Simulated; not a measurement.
PbO (Litharge): the effect of functional

PbO (Litharge):

```
CELL_PARAMETERS angstrom
3.93607 0.00000 0.00000
0.00000 3.93607 0.00000
0.00000 0.00000 4.94229
ATOMIC_POSITIONS crystal
Pb 0.50000 0.00000 0.76000
Pb 0.00000 0.50000 0.24000
O 0.50000 0.50000 0.00000
O 0.00000 0.00000 0.00000
```

The cell isn't the ideal one: volume scaled by 0.96.

Alike in all runs:

* Program: an electronic-structure code
* Task: single point
* Potentials or basis: all-electron LAPW, scalar-relativistic
* Cutoff: 303 eV (chosen from the basis error)
* Basis error allowed: 0.002 eV/atom
* k mesh: 7 × 7 × 6
* Occupations: fermi-dirac, width 0.05 eV
* Spin: no spin polarisation

```tsv
functional	gap on the mesh (eV)	pressure (GPa)	largest force (eV/Å)
LDA	1.32	-0.2	0.06
PBEsol	?	?	?
r2SCAN	1.64	3.5	0.16
```

Problem. What does the run with functional PBEsol give?

Solution. gap on the mesh 1.29 eV; pressure 2.7 GPa; largest force 0.22 eV/Å.

Caveats: spin-orbit coupling is left out, which as a rule narrows the gap of such compounds by several tenths of an eV; an odd mesh through Γ misses points on the zone boundary, where band edges often lie.

Wall times with 4 atoms in the input: LDA single point, 49 s; r2SCAN single point, 61 s; PBEsol single point, 61 s. They ran on 2 threads of AMD EPYC 7R43 (Zen 3). The times give a sense of scale, and aren't a controlled comparison. The hosts were shared with other jobs. The program was a development build.
